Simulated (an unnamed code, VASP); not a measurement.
## Two plane-wave programs on Fe2Ge

```xyz
3
Lattice="4.1074 0.0000 0.0000 -2.0537 3.5571 0.0000 0.0000 0.0000 2.5910" Properties=species:S:1:pos:R:3 pbc="T T T"
Ge    0.0000    0.0000    0.0000
Fe    0.0000    2.3714    1.2955
Fe    2.0537    1.1857    1.2955
```

Change from the starting cell: volume scaled by 0.96.

Alike in both runs: task single point; functional PBE; k mesh 7 × 7 × 10; occupations fermi-dirac, width 0.05 eV; collinear spin, ferromagnetic start.

```csv
,VASP,unnamed code
version,VASP 6.6.1,unnamed code
potentials or method,"VASP PAW PBE potentials, release 64 (Ge_d, Fe)",unnamed-code PAW
plane-wave cutoff (eV),520,420
valence electrons in the cell,30,46
```

```tsv
	VASP	unnamed code	unnamed code less VASP
gap on the k mesh at the Fermi level (eV)	none	none	-
pressure (GPa)	5.5	5.5	+0.05
largest component of the traceless stress (GPa)	0.16	0.06	-0.103
net moment per atom (μB)	1.61	1.62	0.000
size of the moment on the site where the two differ most (μB)	2.38	2.36	-0.027
```

Site moments also hang on the region over which each program counts them. A gap of «none» marks a metal or a gap that the smearing closes. The two sets of potentials don't hold the same shells in valence.

Cost of the runs:

- unnamed code: 11 s of wall time on 2 threads of an Intel Xeon at 2.5 GHz (Skylake/Cascade Lake), started by `dft run input.yaml --threads 2 --pin off --max-ram 5120MiB --backend cpu --events-out ev --progress --plain --runs-dir out`.

Each time is that of a single run on a host shared with other jobs, which can slow it. A run may also have computed things that aren't shown. The unnamed code was a development build. These times show the scale of the cost.
